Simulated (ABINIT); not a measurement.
Crystal: ZrTiN2.

```xyz
4
Lattice="1.5739 0.9087 5.1182 -1.5739 0.9087 5.1182 0.0000 -1.8174 5.1182" Properties=species:S:1:pos:R:3 pbc="T T T"
Zr    0.0000    0.0000    7.6772
Ti    0.0000    0.0000    0.0000
N     0.0000    0.0000    3.9357
N     0.0000    0.0000   11.4187
```

The cell comes from a database or a generator and needn't be the stable form of this composition.

* Program: ABINIT 10.8.3 (patched build)
* Task: relaxation of cell and atoms
* Functional: PBEsol
* Potentials or basis: PseudoDojo NC SR PBEsol v0.4.1 standard
* Cutoff: 1143 eV
* k mesh: 7 × 7 × 7
* Occupations: fermi-dirac, width 0.05 eV
* Spin: no spin polarisation

At the start: pressure -10.1 GPa; volume 10.98 Å³/atom.

Q: Where does the relaxation end?

A: Over 4 steps the energy falls by 13.8 meV/atom and the volume is 10.56 Å³/atom (-3.8 %); space group R-3m (No. 166, to 0.05 Å).

The path:
| step | energy change (eV) | largest force (eV/Å) | pressure (GPa) | volume (Å³) |
| --- | --- | --- | --- | --- |
| 1 | 0.0000 | 0.1433 | -10.09 | 43.92 |
| 2 | -0.0528 | 0.0436 | -2.22 | 42.58 |
| 3 | -0.0552 | 0.0107 | 0.13 | 42.22 |
| 4 | -0.0552 | 0.0096 | 0.01 | 42.24 |

Final structure:
```cif
data_structure
_symmetry_space_group_name_H-M 'P 1'
_symmetry_Int_Tables_number 1
_cell_length_a 5.3635
_cell_length_b 5.3635
_cell_length_c 5.3635
_cell_angle_alpha 33.664
_cell_angle_beta 33.664
_cell_angle_gamma 33.664
_cell_volume 42.24
loop_
_atom_site_label
_atom_site_type_symbol
_atom_site_fract_x
_atom_site_fract_y
_atom_site_fract_z
_atom_site_occupancy
Zr1 Zr 0.50000 0.50000 0.50000 1
Ti1 Ti 0.00000 0.00000 0.00000 1
N1 N 0.25619 0.25619 0.25619 1
N2 N 0.74381 0.74381 0.74381 1
```

The PBEsol cell relaxation behind this (4 atoms in its input) took 11 min of wall time on 4 MPI ranks of Arm Neoverse V2. Command: `mpirun --bind-to none -np 4 abinit run.abi > log 2>&1`. The host was shared, so the time is rough.
